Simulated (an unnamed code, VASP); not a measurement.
One calculation of CaH2O2 (Portlandite), two programs

The input INCAR:

```
SYSTEM = CaH2O2
PREC = Accurate
ENCUT = 520
EDIFF = 1E-7
ISMEAR = -1
SIGMA = 0.05
LREAL = .FALSE.
LASPH = .TRUE.
NELM = 60
ALGO = Normal
ISIF = 2
LWAVE = .FALSE.
LCHARG = .FALSE.
GGA = PE
NBANDS = 20
```

KPOINTS

```
Automatic mesh
0
G
  9 9 6
  0 0 0
```

POSCAR

```
CaH2O2
1.0
    3.5890000000      0.0000000000      0.0000000000
   -1.7945000000      3.1081651742      0.0000000000
    0.0000000000      0.0000000000      4.9110000000
Ca O H
1 2 2
Direct
    0.0000000000      0.0000000000      0.0000000000
    0.6666666667      0.3333333333      0.2341000000
    0.3333333333      0.6666666667      0.7659000000
    0.6666666667      0.3333333333      0.4285000000
    0.3333333333      0.6666666667      0.5715000000
```

Contents of input.yaml:

```yaml
crystal:
  lattice:
    - [3.589, 0.0, 0.0]
    - [-1.7945, 3.1081651742, 0.0]
    - [0.0, 0.0, 4.911]
  atoms:
    - { symbol: Ca, position: [0.0, 0.0, 0.0] }
    - { symbol: O, position: [0.6666666667, 0.3333333333, 0.2341] }
    - { symbol: O, position: [0.3333333333, 0.6666666667, 0.7659] }
    - { symbol: H, position: [0.6666666667, 0.3333333333, 0.4285] }
    - { symbol: H, position: [0.3333333333, 0.6666666667, 0.5715] }
hamiltonian:
  xc: pbe
  pseudopotentials: { kind: paw }
kpoints:
  mp_grid: { grid: [9, 9, 6] }
scf:
  occupations: { method: fermi_dirac, width: 0.05 }
output:
  forces: true
  stress: true
  eigenvalues: true
  write_density: true
  write_potential: true
  elf: true
  volumetric_format: npy
```

Alike in both runs: task single point; functional PBE; k mesh 9 × 9 × 6; occupations fermi-dirac, width 0.05 eV; no spin polarisation.

|  | VASP | unnamed code |
| --- | --- | --- |
| version | VASP 6.6.1 | unnamed code |
| potentials or method | VASP PAW PBE potentials, release 64 (Ca_sv, O, H) | unnamed-code PAW |
| plane-wave cutoff (eV) | 520 | 420 |
| valence electrons in the cell | 24 | 24 |

```csv
,VASP,unnamed code,unnamed code less VASP
gap on the k mesh at the Fermi level (eV),4.25,4.27,+0.025
least direct gap on the mesh (eV),4.25,4.27,+0.025
pressure (GPa),3.1,2.7,-0.40
largest component of the traceless stress (GPa),3.13,2.62,-0.512
rms of the force components (eV/Å),0.471,0.407,-0.0640
```

Atom by atom the forces differ by 0.065 eV/Å (rms over components). The functional is the same, so the differences come from potentials, cutoffs and numerics.

Caveats: an odd mesh through Γ misses points on the zone boundary, where band edges often lie (VASP); odd divisions of the mesh miss points on the zone boundary, where band edges often lie, so the gap on the mesh can be too wide (unnamed code); the pressure holds a Pulay correction of +0.6 GPa for the finite cutoff (unnamed code). As with any semilocal functional, this PBE gap is likely too small.

Run times:

|  | VASP | unnamed code |
| --- | --- | --- |
| wall time | not given | 2.3 s |
| run on | 1 core | 2 threads |
| processor | AMD EPYC 9R45 (Zen 5) | Intel Xeon at 2.7 GHz |
| launch command | `mpirun -np 1 vasp_std > vasp.out` | `dft run input.yaml --threads 2 --pin off --max-ram 5120MiB --backend cpu --events-out ev --progress --plain --runs-dir out` |

Each time is that of a single run on a host shared with other jobs, which can slow it. A run may also have computed things that aren't shown. The unnamed code was a development build.
